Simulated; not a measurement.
Crystal: TiWC2.

```xyz
4
Lattice="1.5344 0.8859 5.0555 -1.5344 0.8859 5.0555 0.0000 -1.7718 5.0555" Properties=species:S:1:pos:R:3 pbc="T T T"
W     0.0000    0.0000    0.0000
Ti    0.0000    0.0000    7.5833
C     0.0000    0.0000   11.3844
C     0.0000    0.0000    3.7821
```

The cell comes from a database or a generator and needn't be the stable form of this composition.

Base run:

| Quantity | Value |
| --- | --- |
| Program | unnamed code |
| Functional | PBEsol |
| Potentials or basis | all-electron LAPW, scalar-relativistic |
| Cutoff | 312 eV (chosen from the basis error) |
| Basis error allowed | 0.002 eV/atom |
| k mesh | 10 × 10 × 10 |
| Occupations | fermi-dirac, width 0.05 eV |
| Spin | no spin polarisation |
| Hubbard terms | Ti d U = 2 eV, W d U = 2 eV |

Its results: band gap on the k mesh none (metal or under the smearing width); pressure -7.7 GPa; largest force 0.044 eV/Å.

Task: The run is repeated on the same cell with these changes: hubbard terms from Ti d U = 2 eV, W d U = 2 eV to none. What comes out?

Result: Band gap on the k mesh none (metal or under the smearing width); pressure -9.3 GPa; largest force 0.062 eV/Å.

Caveats: U is the effective U less J, on atomic orbitals that reach past the spheres (some runs); U without spin polarisation on a metal has little footing (some runs); the U is typed as a test and isn't derived for this compound (some runs).

Time and hardware: of two timed runs behind this (inputs of 4 atoms), the shorter needed 41 s of wall time and the longer 55 s, on 2 threads of Arm Neoverse V2. Launch command: `dft run input.yaml --threads 2 --pin off --max-ram 8192MiB --backend cpu --events-out ev --progress --plain --runs-dir out`. The hosts were shared with other jobs. The program was a development build.
